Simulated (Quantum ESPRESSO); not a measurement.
AgO:

```
Ag O
1.0
     0.00000    2.40800    2.40800
     2.40800    0.00000    2.40800
     2.40800    2.40800    0.00000
Ag O
1 1
Direct
  0.00000 0.00000 0.00000
  0.75000 0.75000 0.75000
```

```yaml
Program: Quantum ESPRESSO 7.5
Task: single point
Functional: PBE
Potentials_or_basis: SSSP 1.3 efficiency PBE
Cutoff: 816 eV
Density_cutoff: 5987 eV
k_mesh: 10 × 10 × 10
Occupations: fermi-dirac, width 0.05 eV
Spin: no spin polarisation
```

On this cell: pressure 18.0 GPa; largest force zero by symmetry; band gap on the k mesh none (metal or under the smearing width).

The same run follows on a disturbed copy (atoms moved at random, drawn with an rms of 0.05 Å):

```
CELL_PARAMETERS angstrom
0.00000 2.40800 2.40800
2.40800 0.00000 2.40800
2.40800 2.40800 0.00000
ATOMIC_POSITIONS crystal
Ag 0.01559 0.98792 0.98728
O 0.74826 0.74393 0.74886
```

Problem. What does the disturbed cell give?

Solution. The energy (extrapolated to zero smearing) moves by +3.1 meV/atom; pressure 18.2 GPa; largest force 0.291 eV/Å; band gap on the k mesh none (metal or under the smearing width).

Forces on the atoms (eV/Å):
```
Ag   0.211 -0.125 -0.156
O   -0.211  0.125  0.156
```

Stress tensor (GPa, compression positive):
```
18.13 -1.68 -1.12
-1.68 18.21  2.43
-1.12  2.43 18.18
```

Caveats: an odd number of electrons without spin polarisation forces a metal; a magnetic or distorted state may lie lower; so large a pressure means that the cell lies far from this level's equilibrium, or that cutoff or potentials fall short (some runs).

Timing: of two timed runs behind this (PBE single point; inputs of 2 atoms), the shorter took 11 s of wall time and the longer 97 s, on one thread of Intel Xeon 6975P-C (Granite Rapids). Launch command: `OMP_NUM_THREADS=1 pw.x -in pw.in > pw.out`. The hosts were shared with other jobs, which can slow a run.
